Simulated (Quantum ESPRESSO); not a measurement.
# SnSb (Stistaite) under changes of volume

One of the cells (28.704 Å³/atom); the others are scaled copies at fixed shape and fractional positions:

```xyz
2
Lattice="2.1534 1.2433 3.5737 -2.1534 1.2433 3.5737 0.0000 -2.4865 3.5737" Properties=species:S:1:pos:R:3 pbc="T T T"
Sb    0.0000    0.0000    5.3606
Sn    0.0000    0.0000    0.0000
```

```yaml
Program: Quantum ESPRESSO 7.5
Functional: PBE
Potentials_or_basis: SSSP 1.3 efficiency PBE
Cutoff: 816 eV
Density_cutoff: 6531 eV
k_mesh: 8 × 8 × 8
Occupations: fermi-dirac, width 0.05 eV
Spin: no spin polarisation
```

```tsv
volume (Å³/atom)	energy over the lowest point (meV/atom)	pressure (GPa)
26.982	45.98	6.0
27.556	27.13	4.4
28.130	?	?
28.704	5.07	1.8
29.278	0.67	0.7
29.852	0.00	-0.3
30.426	2.66	-1.2
```

Q: What does the run at 28.130 Å³/atom give?

A: Energy over the lowest point 13.70 meV/atom; pressure 3.0 GPa.

Worked out: A Birch-Murnaghan fit of order 3 (a polynomial in V^(-2/3)) to the other rows has its minimum at 29.67 Å³/atom with B0 = V·E''(V) = 50 GPa and B' = 5.4 at fixed shape and positions, which overstates the stiffness. It gives 13.71 meV/atom at 28.130 Å³/atom, against the run's 13.70, and -dE/dV = 3.1 GPa, against 3.0.

Energies are extrapolated to zero smearing.

Time and hardware: 7 timed runs behind this (PBE single point; inputs of 2 atoms) took 64 to 90 s of wall time each (median 88 s), on one thread of Arm Neoverse V2. Launch command: `OMP_NUM_THREADS=1 pw.x -in pw.in > pw.out`. The hosts were shared, so the times are rough.
